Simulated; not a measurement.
Structure: SnF4 (started from an entry of an open crystallographic database), at its r2SCAN+rVV10 minimum. It is tetragonal, I4/mmm (No. 139); conventional cell a = 4.062 Å, c = 7.670 Å, 12.66 Å³ an atom. Around Sn lie 6 F at 1.89–2.03 Å; around F lie 1 Sn at 1.89 Å; around F lie 2 Sn at 2.03 Å.

```cif
data_structure
_symmetry_space_group_name_H-M 'I4/mmm'
_symmetry_Int_Tables_number 139
_cell_length_a 4.0623
_cell_length_b 4.0623
_cell_length_c 7.6703
_cell_angle_alpha 90.000
_cell_angle_beta 90.000
_cell_angle_gamma 90.000
_cell_volume 126.58
loop_
_atom_site_label
_atom_site_type_symbol
_atom_site_symmetry_multiplicity
_atom_site_Wyckoff_symbol
_atom_site_fract_x
_atom_site_fract_y
_atom_site_fract_z
_atom_site_occupancy
Sn1 Sn 2 a 0.00000 0.00000 0.00000 1
F1 F 4 e 0.00000 0.00000 0.24625 1
F2 F 4 c 0.00000 0.50000 0.00000 1
```

4 runs of the program on this cell differ in the functional (and in the settings that go with it). Levels are in eV from each run's valence top; v1 is the last filled band, c1 the first empty one.

Run A, mean stress -2.0 GPa (compression positive):
```
point     v2     v1    c1     c2
    Γ  -0.20  -0.20  3.24  11.63
    X  -0.25   0.00  7.65   8.58
    P  -0.09  -0.09  7.66   8.92
    N  -0.58  -0.48  5.92   9.30
```

Run B, mean stress +1.6 GPa (compression positive):
```
point     v2     v1     c1     c2
    Γ  -0.19  -0.19   6.43  15.22
    X  -0.24   0.00  11.34  12.06
    P  -0.09  -0.09  11.35  12.41
    N  -0.60  -0.50   9.39  12.77
```

Run C, mean stress +1.2 GPa (compression positive):
```
point     v2     v1    c1     c2
    Γ  -0.20  -0.20  4.22  12.95
    X  -0.23   0.00  8.82   9.89
    P  -0.09  -0.09  8.84  10.21
    N  -0.58  -0.49  7.00  10.53
```

Run D, mean stress +1.7 GPa (compression positive):
```
point     v2     v1     c1     c2
    Γ  -0.19  -0.19   5.67  14.44
    X  -0.24   0.00  10.54  11.28
    P  -0.09  -0.09  10.56  11.63
    N  -0.60  -0.50   8.60  11.99
```

**Question.** Match the runs to LDA, r2SCAN, HSE06, PBE0.

**Answer.** A is LDA, B is PBE0, C is r2SCAN, D is HSE06. In order of the gap: LDA 3.24, r2SCAN 4.22, HSE06 5.67, PBE0 6.43 eV.

The values are computed, spin-unpolarised, and not measurements.

Spin-orbit coupling is left out, which matters wherever the heavy atoms make up the band edges.

The program warns that its thresholds are loose for a hybrid's stress.

Cost: 7 timed runs behind this (inputs of 5 atoms) needed 2.5 s to 2.1 min of wall time each (median 20 s), on 2 threads of AMD EPYC 7R13 (Zen 3), plus one NVIDIA H100 GPU for 2 of the runs. Of these: LDA single point, 2.5 s on 2 threads; PBE band structure, 3.4 s on 2 threads; r2SCAN single point, 6.1 s on 2 threads; r2SCAN+rVV10 relaxation, 59 s on 2 threads; HSE06 single point, 80 s on one NVIDIA H100 GPU, with 2 threads; PBE0 single point, 2.1 min on one NVIDIA H100 GPU, with 2 threads. This isn't a like-for-like benchmark. The hosts were shared, and the program was a development build.
